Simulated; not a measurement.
SrTe: what symmetry allows forces and stress to be

```
CELL_PARAMETERS angstrom
4.15324 0.04088 0.04088
0.04088 4.15324 -0.04088
0.04088 -0.04088 4.15324
ATOMIC_POSITIONS crystal
Sr 0.01412 0.98588 0.98588
Te 0.48588 0.51412 0.51412
```

These are results of DFT PBE, scalar-relativistic, plane waves, PAW, not measurements.

Plane waves to 420 eV, a k mesh through Γ of 10×10×10 on the computed 2-atom cell and Gaussian smearing (0.05 eV); no spin polarisation.

This distorted cell has space group R3m, with 6 operations.

Q: Without a calculation: in which directions can each atom feel a force?

A: A force must be left unchanged by every operation that keeps its atom in place, so it lies in the space that those operations leave fixed. Atoms that the group maps onto each other feel forces of one size.
| atom | site symmetry | operations at the site | equivalent to atom | allowed force (Cartesian) |
| --- | --- | --- | --- | --- |
| Sr1 | 3m | 6 | 1 | along (-0.58, 0.58, 0.58) |
| Te2 | 3m | 6 | 2 | along (-0.58, 0.58, 0.58) |

That leaves 2 independent force components of 6, tied by 1 condition that the forces sum to zero, so 1 remains. A relaxation in this cell that keeps the symmetry moves the atoms in these directions alone.

Q: And the stress tensor?

A: It must be invariant under the point group, which leaves 2 independent components: xx = yy, xx = zz, yy = zz, xz = xy. Further linear relations between components hold in this frame.

Q: Do the computed values obey this?

A: Yes. Forces (eV/Å):
```
Sr1 -0.121  0.121  0.121
Te2  0.121 -0.121 -0.121
```

Stress (GPa, compression positive, xx yy zz yz xz xy): -1.22 -1.22 -1.22 0.29 -0.29 -0.29. The program imposes the same operations on density, forces and stress, so this confirms the analysis and is no independent test of the calculation.

This CsCl-type form isn't the usual stable structure of the compound.

Time and hardware: the PBE single point behind this (2 atoms in its input) took 24 s of wall time on one thread (processor not recorded). Command: `dft run input.yaml --threads 1 --pin off --max-ram 1331MiB --backend cpu --events-out ev --progress --plain --runs-dir out`. The program was a development build.
